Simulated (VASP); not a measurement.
# Settings for K₂S: equation of state

K₂S, Fm-3m (no. 225), 3 atoms in the cell. PBE; PAW potentials K_sv, S (PBE set). VASP 6.6.1.

Wanted: equilibrium volume within 1 %; bulk modulus within 5 %.

What the run is for: equation of state; Accuracy asked: screening.

The series start from Plane-wave cutoff (eV): 340; k-point mesh: 5 × 5 × 5; Volumes: 5 from 0.92 to 1.08; Precision mode (PREC): Accurate; Electronic threshold (eV): 1e-6; Aspherical gradient terms in the spheres (LASPH): yes; Start of each volume: each volume from scratch. Each series keeps the choices made before it, and each single choice may use up half of a tolerance. Times cover all steps of a run.

## Plane-wave cutoff (eV)

| Plane-wave cutoff (eV) | Equilibrium volume (Å³/atom) | Bulk modulus (GPa) | Time (s) |
|---|---|---|---|
| 210 | 34.79 | 15.32 | 23 |
| 260 | 34.81 | 18.7 | 27 |
| 300 | 34.74 | 18.2 | 31 |
| 340 | 34.76 | 18.36 | 31 |
| 390 | 34.75 | 18.27 | 39 |
| 460 | 34.75 | 18.3 | 47 |
| 550 | 34.75 | 18.27 | 62 |
| 690 (reference) | 34.75 | 18.26 | 97 |

Chosen: 260, the loosest value from which every tighter one stays within half of the tolerance.

## k-point mesh

| k-point mesh | Equilibrium volume (Å³/atom) | Bulk modulus (GPa) | Time (s) |
|---|---|---|---|
| 2 × 2 × 2 | 34.88 | 18.18 | 16 |
| 3 × 3 × 3 | 34.8 | 18.06 | 18 |
| 4 × 4 × 4 | 34.78 | 18.85 | 23 |
| 5 × 5 × 5 | 34.81 | 18.7 | 27 |
| 7 × 7 × 7 | 34.77 | 18.02 | 36 |
| 8 × 8 × 8 (reference) | 34.76 | 18.19 | 47 |

Chosen: 7 × 7 × 7.

## Volumes

| Volumes | Equilibrium volume (Å³/atom) | Bulk modulus (GPa) | Time (s) |
|---|---|---|---|
| 5 from 0.88 to 1.12 | 34.77 | 18.27 | 39 |
| 5 from 0.92 to 1.08 | 34.77 | 18.02 | 36 |
| 7 from 0.91 to 1.09 (reference) | 34.77 | 18.6 | 53 |

Chosen: 7 from 0.91 to 1.09; the one before it in the list is off by more than half of the tolerance.

## Precision mode (PREC)

| Precision mode (PREC) | Equilibrium volume (Å³/atom) | Bulk modulus (GPa) | Time (s) |
|---|---|---|---|
| SingleN | 34.63 | 17.85 | 33 |
| Normal | 34.72 | 18.15 | 36 |
| Accurate (reference) | 34.77 | 18.6 | 53 |

Chosen: Normal.

## Electronic threshold (eV)

| Electronic threshold (eV) | Equilibrium volume (Å³/atom) | Bulk modulus (GPa) | Time (s) |
|---|---|---|---|
| 0.001 | 34.71 | 18.16 | 28 |
| 0.0001 | 34.72 | 18.15 | 32 |
| 1e-5 | 34.72 | 18.15 | 33 |
| 1e-6 | 34.72 | 18.15 | 36 |
| 1e-7 (reference) | 34.72 | 18.15 | 38 |

Chosen: 0.001.

## Aspherical gradient terms in the spheres (LASPH)

| Aspherical gradient terms in the spheres (LASPH) | Equilibrium volume (Å³/atom) | Bulk modulus (GPa) | Time (s) |
|---|---|---|---|
| yes | 34.71 | 18.16 | 28 |
| no | 34.71 | 18.16 | 20 |

Chosen: yes; no other choice that stays within half of the tolerance saves 30 % of the time.

## Start of each volume

| Start of each volume | Equilibrium volume (Å³/atom) | Bulk modulus (GPa) | Time (s) |
|---|---|---|---|
| each volume from scratch | 34.71 | 18.16 | 28 |
| orbitals of the volume before (WAVECAR) | 34.71 | 18.15 | 18 |

Chosen: orbitals of the volume before (WAVECAR), the fastest of those that stay within half of the tolerance.

## All choices together

| Input | Equilibrium volume (Å³/atom) | Bulk modulus (GPa) | Time (s) |
|---|---|---|---|
| the program's defaults (naive) | 34.62 | 19.66 | 7.1 |
| chosen settings | 34.71 | 18.15 | 18 |
| reference settings throughout | 34.75 | 18.26 | 301 |

The tolerance is met.

## The input

INCAR:
```
SYSTEM = K2S
GGA = PE
ISMEAR = 0
SIGMA = 0.03
LWAVE = .True.
LCHARG = .False.
ISIF = 2
NSW = 0
PREC = Normal
LASPH = .True.
LREAL = .False.
ALGO = Normal
EDIFF = 0.001
NELM = 120
GGA_COMPAT = .False.
ENCUT = 260
EFERMI = MIDGAP
```

KPOINTS:
```
Automatic mesh
0
Gamma
  7 7 7
  0 0 0
```

POSCAR.step1:
```
K2S
1.0
    0.0000000000      3.5922175005      3.5922175005
    3.5922175005      0.0000000000      3.5922175005
    3.5922175005      3.5922175005      0.0000000000
K S
2 1
Direct
    0.2500000000      0.2500000000      0.2500000000
    0.7500000000      0.7500000000      0.7500000000
    0.0000000000      0.0000000000      0.0000000000
```

POSCAR.step2:
```
K2S
1.0
    0.0000000000      3.6312664021      3.6312664021
    3.6312664021      0.0000000000      3.6312664021
    3.6312664021      3.6312664021      0.0000000000
K S
2 1
Direct
    0.2500000000      0.2500000000      0.2500000000
    0.7500000000      0.7500000000      0.7500000000
    0.0000000000      0.0000000000      0.0000000000
```

POSCAR.step3:
```
K2S
1.0
    0.0000000000      3.6694930682      3.6694930682
    3.6694930682      0.0000000000      3.6694930682
    3.6694930682      3.6694930682      0.0000000000
K S
2 1
Direct
    0.2500000000      0.2500000000      0.2500000000
    0.7500000000      0.7500000000      0.7500000000
    0.0000000000      0.0000000000      0.0000000000
```

POSCAR.step4:
```
K2S
1.0
    0.0000000000      3.7069394613      3.7069394613
    3.7069394613      0.0000000000      3.7069394613
    3.7069394613      3.7069394613      0.0000000000
K S
2 1
Direct
    0.2500000000      0.2500000000      0.2500000000
    0.7500000000      0.7500000000      0.7500000000
    0.0000000000      0.0000000000      0.0000000000
```

POSCAR.step5:
```
K2S
1.0
    0.0000000000      3.7436442193      3.7436442193
    3.7436442193      0.0000000000      3.7436442193
    3.7436442193      3.7436442193      0.0000000000
K S
2 1
Direct
    0.2500000000      0.2500000000      0.2500000000
    0.7500000000      0.7500000000      0.7500000000
    0.0000000000      0.0000000000      0.0000000000
```

POSCAR.step6:
```
K2S
1.0
    0.0000000000      3.7796430067      3.7796430067
    3.7796430067      0.0000000000      3.7796430067
    3.7796430067      3.7796430067      0.0000000000
K S
2 1
Direct
    0.2500000000      0.2500000000      0.2500000000
    0.7500000000      0.7500000000      0.7500000000
    0.0000000000      0.0000000000      0.0000000000
```

POSCAR.step7:
```
K2S
1.0
    0.0000000000      3.8149688206      3.8149688206
    3.8149688206      0.0000000000      3.8149688206
    3.8149688206      3.8149688206      0.0000000000
K S
2 1
Direct
    0.2500000000      0.2500000000      0.2500000000
    0.7500000000      0.7500000000      0.7500000000
    0.0000000000      0.0000000000      0.0000000000
```

Commands (each step's output is kept before the next begins):
```
cat potpaw_PBE.64/K_sv/POTCAR potpaw_PBE.64/S/POTCAR > POTCAR
cp POSCAR.step1 POSCAR
mpirun -np 1 vasp_std > vasp.out
cp POSCAR.step2 POSCAR
mpirun -np 1 vasp_std > vasp.out
cp POSCAR.step3 POSCAR
mpirun -np 1 vasp_std > vasp.out
cp POSCAR.step4 POSCAR
mpirun -np 1 vasp_std > vasp.out
cp POSCAR.step5 POSCAR
mpirun -np 1 vasp_std > vasp.out
cp POSCAR.step6 POSCAR
mpirun -np 1 vasp_std > vasp.out
cp POSCAR.step7 POSCAR
mpirun -np 1 vasp_std > vasp.out
```

The chosen input took VASP 6.6.1 18 s on 1 core (Intel Xeon 6975P-C (Granite Rapids)), a shared host.

## An input that fails: cutoff far too low

It runs to its end, but against the unchanged starting input it is off by 0.33 % in the equilibrium volume, 454 % in the bulk modulus.

Changes against the starting input:
```
(all steps)
- PREC = Accurate
- NELM = 120
- ENCUT = 340
+ PREC = Low
+ NELM = 89
+ ENCUT = 160
```
